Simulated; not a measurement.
# MgRh (Pm-3m): from strained cells to moduli

```
CELL_PARAMETERS angstrom
3.09138 0.00000 0.00000
0.00000 3.09138 0.00000
0.00000 0.00000 3.09138
ATOMIC_POSITIONS crystal
Mg 0.00000 0.00000 0.00000
Rh 0.50000 0.50000 0.50000
```

Unless marked otherwise, the numbers come from r²SCAN, all-electron LAPW, scalar-relativistic. k mesh 16×16×16, strains of ±0.005, Fermi-Dirac smearing of 0.100 eV, basis error target 1 meV/atom. The cell was relaxed by PAW under this functional.

The cell is cubic and carries a residual pressure of -0.02 GPa at this level. Each strain component that symmetry leaves independent is applied at ±0.005, the ions relax wherever a strain frees them, and the stress (tension positive, GPa) is read. Shears are engineering strains, γ = 2ε.

```json
{"strain": "xx", "size": "-0.005", "σxx": "-0.9445", "σyy": "-0.4658", "σzz": "-0.4658", "σyz": "0.0000", "σxz": "0.0000", "σxy": "0.0000"}
{"strain": "xx", "size": "+0.005", "σxx": "0.9459", "σyy": "0.4938", "σzz": "0.4938", "σyz": "0.0000", "σxz": "0.0000", "σxy": "0.0000"}
{"strain": "yz", "size": "-0.005", "σxx": "0.0156", "σyy": "0.0178", "σzz": "0.0178", "σyz": "-0.3951", "σxz": "0.0000", "σxy": "0.0000"}
{"strain": "yz", "size": "+0.005", "σxx": "0.0156", "σyy": "0.0178", "σzz": "0.0178", "σyz": "0.3951", "σxz": "0.0000", "σxy": "0.0000"}
```

A central difference gives one constant, for example C11 ≈ (0.9459 − (-0.9445))/(0.01) = 189.0 GPa; the program then imposes the crystal's symmetry on the whole matrix.

(1) What are the independent elastic constants?

(2) Do they meet the Born conditions?

(3) What moduli does a random aggregate of grains have?

(4) With the density of 7.150 g/cm³, how fast does sound travel, and what Debye temperature follows?

(5) How far do the constants move if PAW replaces LAPW in the same cell?

(6) How far do the constants move if all-electron PAW (datasets made for the crystal) replaces LAPW in the same cell?

(7) How do the constants change if the ions are clamped to the homogeneous strain?

(8) What happens at 20 GPa (cell relaxed there)?

Answers

(1) C11 = 189.0, C12 = 96.0, C44 = 79.0 GPa.

(2) C11 − C12 = 93.1, C11 + 2C12 = 381.0 and C44 = 79.0 GPa must all be positive, so the crystal is elastically stable; that says nothing yet of its phonons.

(3) B = (C11 + 2C12)/3 = 127.0 GPa. G_V = (C11 − C12 + 3C44)/5 = 66.0 and G_R = 5(C11 − C12)C44/(4C44 + 3(C11 − C12)) = 61.8, so G_H = 63.9 GPa. Then E = 9BG/(3B + G) = 164.2 GPa, ν = (3B − 2G)/(6B + 2G) = 0.285 and B/G = 1.99, on the ductile side of Pugh's 1.75 (a rule of thumb).

(4) 

```tsv
direction	slow (m/s)	middle (m/s)	fast (m/s)
[100]	3324	3324	5142
[110]	2551	3324	5566
[111]	2832	2832	5700
```

The mean of v⁻³ over directions and branches gives v_m = 3316 m/s and θ_D = (ħ/k_B) v_m (6π²n)^(1/3) = 402 K, n being atoms per volume. Young's modulus spans 124 to 196 GPa over directions, and the universal anisotropy index is 0.34.

(5) 

```json
{"constant": "C11", "LAPW (GPa)": "189.0", "PAW (GPa)": "189.1", "difference": "0.1"}
{"constant": "C12", "LAPW (GPa)": "96.0", "PAW (GPa)": "96.1", "difference": "0.1"}
{"constant": "C44", "LAPW (GPa)": "79.0", "PAW (GPa)": "78.9", "difference": "-0.1"}
```

(6) 

```json
{"constant": "C11", "LAPW (GPa)": "189.0", "all-electron PAW (datasets made for the crystal) (GPa)": "188.7", "difference": "-0.3"}
{"constant": "C12", "LAPW (GPa)": "96.0", "all-electron PAW (datasets made for the crystal) (GPa)": "95.9", "difference": "-0.1"}
{"constant": "C44", "LAPW (GPa)": "79.0", "all-electron PAW (datasets made for the crystal) (GPa)": "78.9", "difference": "-0.1"}
```

(7) None moves by more than 0.3 GPa: by symmetry a homogeneous strain puts no force on these sites.

(8) The volume falls to 0.8868 of its value, and C11 = 300.4, C12 = 166.2, C44 = 111.2 GPa (slopes of the stress), in this structure whether or not another phase takes over.

Caveats: responses of metals move with mesh and smearing; the frozen-core PAW files of the compared runs were fitted under PBE, their cores solved anew for this functional.

Run times: 5 timed runs behind this (r2SCAN elastic-constant; inputs of 2 atoms) took 2.6 to 7.2 min of wall time each (median 7 min), on one thread of Arm Neoverse V2. Launch command: `dft run input.yaml --threads 1 --pin off --max-ram 2560MiB --backend cpu --events-out ev --progress --plain --runs-dir out`. The hosts were shared, and the program was a development build.
